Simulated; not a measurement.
Energy landscape near a In2Pt structure

The calculation used an electronic-structure code, DFT PBE, scalar-relativistic, plane waves, PAW.

Settings: cutoff 420 eV, Γ-centred mesh 12×12×12 on the computed 3-atom cell, Gaussian smearing of 0.10 eV; no spin polarisation.

Reference cell:

```
CELL_PARAMETERS angstrom
0.00000 3.18200 3.18200
3.18200 0.00000 3.18200
3.18200 3.18200 0.00000
ATOMIC_POSITIONS crystal
In 0.25000 0.25000 0.25000
In 0.75000 0.75000 0.75000
Pt 0.00000 0.00000 0.00000
```

Each variant moves atoms of this cell by the vectors given, if any (Å), and then applies a symmetric strain (tensor components, Cartesian axes). The reference cell isn't relaxed at this level. Energies are per atom at zero smearing, counted from the lowest variant. Pressure is positive in compression.

1. strain (xx yy zz yz xz xy, %) 2.24 2.24 2.24 0.00 0.00 0.00
2. strain (xx yy zz yz xz xy, %) -3.85 -3.85 -3.85 0.00 0.00 0.00
3. strain (xx yy zz yz xz xy, %) -2.14 -2.14 -2.14 0.00 0.00 0.00
4. strain (xx yy zz yz xz xy, %) -0.68 -0.68 -0.68 0.00 0.00 0.00
5. strain (xx yy zz yz xz xy, %) -0.70 -0.70 -0.70 0.00 0.00 0.00

| variant | ΔE (meV/atom) | P (GPa) | space group |
| --- | --- | --- | --- |
| 1 | 0.0 | -1.21 | Fm-3m |
| 2 | 226.1 | 24.49 | Fm-3m |
| 3 | 100.6 | 14.69 | Fm-3m |
| 4 | 36.1 | 8.11 | Fm-3m |
| 5 | 36.8 | 8.21 | Fm-3m |

Spin–orbit coupling is left out, which can shift energies with elements as heavy as these.

Timing: 5 timed runs behind this (PBE single point; inputs of 3 atoms) took 4.3 to 7.6 s of wall time each (median 6.2 s), on one thread (processor not recorded). Launch command: `dft run input.yaml --threads 1 --pin off --max-ram 1331MiB --backend cpu --events-out ev --progress --plain --runs-dir out`. The program was a development build.
